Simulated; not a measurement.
# TaRu under strain

Theory: DFT PBEsol, scalar-relativistic, plane waves, PAW. Run with 420 eV cutoff, 16×16×16 k-mesh, Gaussian smearing of 0.10 eV, no spin polarisation.

Reference structure (relaxed):

```
CELL_PARAMETERS angstrom
3.13981 0.00000 0.00000
0.00000 3.13981 0.00000
0.00000 0.00000 3.13981
ATOMIC_POSITIONS crystal
Ta 0.50000 0.50000 0.50000
Ru 0.00000 0.00000 0.00000
```

Deformation: biaxial strain in the a-b plane, with the length and tilt of c and the atoms relaxed, all within the symmetry that the strain leaves. Energies are extrapolated to zero smearing. Stress is positive in compression, on the Cartesian axes of the cell above. The reference was relaxed within its own symmetry and isn't a minimum along this strain.

Spin–orbit coupling is left out, which can shift energies with elements as heavy as these.

| strain (%) | ΔE (meV/atom) | a (Å) | b (Å) | c (Å) | σxx (GPa) | σyy (GPa) | σzz (GPa) |
| --- | --- | --- | --- | --- | --- | --- | --- |
| -6.0 | -13.1 | 2.951 | 2.951 | 3.480 | 9.65 | 9.65 | 0.00 |
| -4.0 | -34.4 | 3.014 | 3.014 | 3.399 | 1.31 | 1.31 | 0.00 |
| -2.0 | -25.2 | 3.077 | 3.077 | 3.315 | -5.67 | -5.67 | 0.00 |
| +0.0 | 0.0 | 3.140 | 3.140 | 3.140 | -0.05 | -0.05 | -0.05 |
| +2.0 | -8.8 | 3.203 | 3.203 | 3.021 | -0.20 | -0.20 | -0.01 |
| +4.0 | 5.9 | 3.265 | 3.265 | 2.964 | -7.56 | -7.56 | -0.01 |
| +6.0 | 48.2 | 3.328 | 3.328 | 2.916 | -14.59 | -14.59 | -0.01 |

Wall times with 2 atoms in the input, where recorded: PBEsol single point, 2.2 s; PBEsol cell relaxation (6 runs), 37 to 45 s each. They ran on one thread of Intel Xeon 6975P-C (Granite Rapids). The times give a sense of scale, and aren't a controlled comparison. The hosts were shared, so the times are rough. The program was a development build.
